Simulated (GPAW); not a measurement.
TaS2: band structure with PBEsol

The system is TaS2.

```
Ta S
1.0
     3.35000    0.00000    0.00000
    -1.67500    2.90119    0.00000
     0.00000    0.00000    5.86000
Ta S
1 2
Cartesian
  0.0000 0.0000 0.0000
  1.6750 0.9671 4.3950
  0.0000 1.9341 1.4650
```

- Program: GPAW 26.7.0
- Task: band structure
- Functional: PBEsol
- Potentials or basis: PAW data sets generated in the run's folder for this functional
- Cutoff: 600 eV
- Basis: pw
- k mesh: 7 × 7 × 4
- Occupations: fermi-dirac, width 0.05 eV
- Spin: spin-orbit coupling, no magnetisation
- Maxiter: 150
- Band path: GMKGALHA,LM,KH
- Band points: 60
- spin axis theta (degrees): 90
- spin axis phi (degrees): 0
- Soc after scf: second variation

```yaml
Pressure: 4.6 GPa
Largest_force: 1.007 eV/Å
Band_gap_along_the_path: none (metal or under the smearing width)
```

Forces on the atoms (eV/Å):
```
Ta   0.000  0.000  0.000
S    0.000  0.000 -1.007
S    0.000  0.000  1.007
```

Stress tensor (GPa, compression positive):
```
3.09 0.00 0.00
0.00 3.09 0.00
0.00 0.00 7.75
```

Levels at the corners of the path, in eV from the Fermi level:
| point | band 21 | band 22 | band 23 | band 24 | band 25 | band 26 | band 27 | band 28 |
| --- | --- | --- | --- | --- | --- | --- | --- | --- |
| Γ | -0.81 | -0.81 | -0.67 | -0.66 | -0.12 | -0.12 | 0.01 | 0.01 |
| M | -3.43 | -3.43 | -2.19 | -2.19 | -0.82 | -0.82 | 2.34 | 2.34 |
| K | -3.73 | -3.73 | -3.08 | -3.08 | 1.10 | 1.10 | 1.97 | 1.97 |
| Γ | -0.81 | -0.81 | -0.67 | -0.66 | -0.12 | -0.12 | 0.01 | 0.01 |
| A | -0.97 | -0.97 | -0.81 | -0.81 | -0.06 | -0.06 | -0.02 | -0.02 |
| L | -2.27 | -2.27 | -1.84 | -1.84 | -1.27 | -1.27 | 2.34 | 2.34 |
| H | -3.51 | -3.51 | -3.50 | -3.50 | 1.15 | 1.15 | 1.30 | 1.30 |
| A | -0.97 | -0.97 | -0.81 | -0.81 | -0.06 | -0.06 | -0.02 | -0.02 |
| L | -2.27 | -2.27 | -1.84 | -1.84 | -1.27 | -1.27 | 2.34 | 2.34 |
| M | -3.43 | -3.43 | -2.19 | -2.19 | -0.82 | -0.82 | 2.34 | 2.34 |
| K | -3.73 | -3.73 | -3.08 | -3.08 | 1.10 | 1.10 | 1.97 | 1.97 |
| H | -3.51 | -3.51 | -3.50 | -3.50 | 1.15 | 1.15 | 1.30 | 1.30 |

Run time: 62 s on 1 thread of Arm Neoverse V1 (shared host), peak memory 0.33 GiB.

Caveat: spin-orbit coupling was added after a scalar SCF, so levels and gaps hold it while energy, forces, pressure and moments don't; this program's spin-orbit splittings come out too wide for heavy elements; this functional lacks dispersion, which binds the layers, so the pressure and a relaxed spacing across them are unreliable.
